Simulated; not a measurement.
Field gradients at the nuclei of LaF3

```yaml
crystal:
  lattice:
    - [-1.94111, 1.94111, 3.33481]
    - [1.94111, -1.94111, 3.33481]
    - [1.94111, 1.94111, -3.33481]
  atoms:
    - { symbol: La, position: [0.00000, 0.00000, 0.00000] }
    - { symbol: F, position: [0.75000, 0.25000, 0.50000] }
    - { symbol: F, position: [0.50000, 0.50000, 0.00000] }
    - { symbol: F, position: [0.25000, 0.75000, 0.50000] }
```

Atom numbers follow the list: La1, F2, F3, F4.

Structure from Materials Project entry mp-323 (possibly hypothetical), not relaxed further.

Levels of theory: DFT, r2SCAN, all-electron PAW with datasets made for the crystal, scalar-relativistic; DFT, r2SCAN, PAW with the program's default frozen-core files, scalar-relativistic.

For the crystal-made all-electron datasets (AE datasets): a Γ-centred 10×10×10 k mesh, Fermi–Dirac smearing of 0.02 eV, cutoff 460 eV (chosen by the program for this cell), no spin polarisation. PAW takes a cutoff of 500 eV at this cell (files made with PBE, cores remade for this functional). The runs share mesh, smearing and spin set-up.

No spin–orbit coupling: at heavy atoms the gradients can be off by tens of per cent for that reason.

Vzz is the principal value of largest size of the traceless field-gradient tensor, in 10²¹ V/m², and η = (Vxx − Vyy)/Vzz with |Vzz| ≥ |Vyy| ≥ |Vxx|.

Q: Give the field gradient at each independent site.

A: 
```tsv
site	site symmetry	Vzz (η), AE datasets	Vzz (η), PAW
La1	4/mmm	-2.47 (η = 0.00)	-2.49 (η = 0.00)
F2	-4m2	2.30 (η = 0.00)	2.31 (η = 0.00)
F3	4/mmm	-6.18 (η = 0.00)	-6.21 (η = 0.00)
```

Q: By the crystal-made datasets, how do the electrostatic potential and the contact density differ between F2 and F3?

A: At F3 the potential is -1.08 V and the contact density +0.04 e/Å³ against F2.

Time and hardware: of two timed runs behind this (inputs of 4 atoms), the shorter needed 49 s of wall time and the longer 1.8 min, on one thread of Intel Xeon Platinum 8259CL (Skylake/Cascade Lake). Launch command: `dft run input.yaml --threads 1 --pin off --max-ram 4096MiB --backend cpu --events-out ev --progress --plain --runs-dir out`. The hosts were shared with other jobs. The program was a development build.
